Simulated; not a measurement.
# Ba2MgWO6: a trial structure relaxed

Aim: relax Ba2MgWO6 from this start, structure reported for this formula (Fm-3m, No. 225), and see where it ends.

Computed with an electronic-structure code (DFT PBE, scalar-relativistic, plane waves, PAW, unless a step's input says otherwise).

### Step 1. The starting structure

It takes space group Fm-3m (No. 225, cubic). Conventional cell: a = 8.112 Å, b = 8.112 Å, c = 8.112 Å, α = 90.00°, β = 90.00°, γ = 90.00°. Around Ba (site symmetry -43m) lie 12 O at 2.87 Å. Around Mg (site symmetry m-3m) lie 6 O at 2.19 Å. W (site symmetry m-3m) is surrounded by 6 O at 1.87 Å. Around O (site symmetry 4mm) lie 1 W at 1.87 Å and 1 Mg at 2.19 Å.

Structure file:

```
CELL_PARAMETERS angstrom
0.00000 4.05600 4.05600
4.05600 0.00000 4.05600
4.05600 4.05600 0.00000
ATOMIC_POSITIONS crystal
Ba 0.25000 0.25000 0.25000
Ba 0.75000 0.75000 0.75000
Mg 0.50000 0.50000 0.50000
W 0.00000 0.00000 0.00000
O 0.77000 0.23000 0.23000
O 0.23000 0.77000 0.23000
O 0.23000 0.77000 0.77000
O 0.77000 0.23000 0.77000
O 0.23000 0.23000 0.77000
O 0.77000 0.77000 0.23000
```

### Step 2. Probe: one point at the start

The input, input.yaml:

```yaml
crystal:
  lattice:
    - [0.0, 4.056, 4.056]
    - [4.056, 0.0, 4.056]
    - [4.056, 4.056, 0.0]
  atoms:
    - { symbol: Ba, position: [0.25, 0.25, 0.25] }
    - { symbol: Ba, position: [0.75, 0.75, 0.75] }
    - { symbol: Mg, position: [0.5, 0.5, 0.5] }
    - { symbol: W, position: [0.0, 0.0, 0.0] }
    - { symbol: O, position: [0.77, 0.23, 0.23] }
    - { symbol: O, position: [0.23, 0.77, 0.23] }
    - { symbol: O, position: [0.23, 0.77, 0.77] }
    - { symbol: O, position: [0.77, 0.23, 0.77] }
    - { symbol: O, position: [0.23, 0.23, 0.77] }
    - { symbol: O, position: [0.77, 0.77, 0.23] }
basis:
  ecutwfc: 420
kpoints:
  mp_grid: { grid: [4, 4, 4] }
hamiltonian:
  xc: pbe
scf:
  occupations: { method: gaussian, width: 0.1 }
  lower_state_search: "off"
output:
  forces: true
  stress: true
  eigenvalues: true
```

The run is started by

```bash
$ dft run input.yaml --threads 1 --pin off --max-ram 2560MiB --backend cpu --events-out ev --progress --plain --runs-dir out
```

The program printed, shortened:

```text
[...]
SCF converged after 7 iterations
Free energy (F): -27624.257177 eV
[...]
E sigma→0 (E₀):  -27624.257177 eV
Fermi energy:    11.659605 eV
[...]
--- Forces (eV/Å), atoms counted from 1 ---
  atom   1  Ba    -0.00000000     0.00000000    -0.00000000
  atom   2  Ba    -0.00000000     0.00000000     0.00000000
  atom   3  Mg     0.00000000    -0.00000000    -0.00000000
  atom   4  W     -0.00000000     0.00000000     0.00000000
  atom   5  O      3.11519667    -0.00000000     0.00000000
  atom   6  O      0.00000000     3.11519667    -0.00000000
  atom   7  O     -3.11519667     0.00000000    -0.00000000
  atom   8  O     -0.00000000    -3.11519667    -0.00000000
[...]
--- Stress (GPa, compression-positive) ---
       12.039444       0.000000      -0.000000
        0.000000      12.039444       0.000000
       -0.000000      -0.000000      12.039444
  P = ⅓ Tr σ = 12.0394 GPa (120.394 kbar)
--- Band table (eV; the first three rows and the last of 8) ---
[...]
```

Run time: 4.6 s. Hardware: 1 thread of Arm Neoverse V1, shared host; peak memory 0.41 GiB.

The probe gives pressure 12.0 GPa, largest force 3.12 eV/Å, gap on this mesh 3.42 eV. With stress or forces this large, a rough relaxation on a coarse mesh goes ahead of the careful one.

(Part 1 of 4 ends here.)
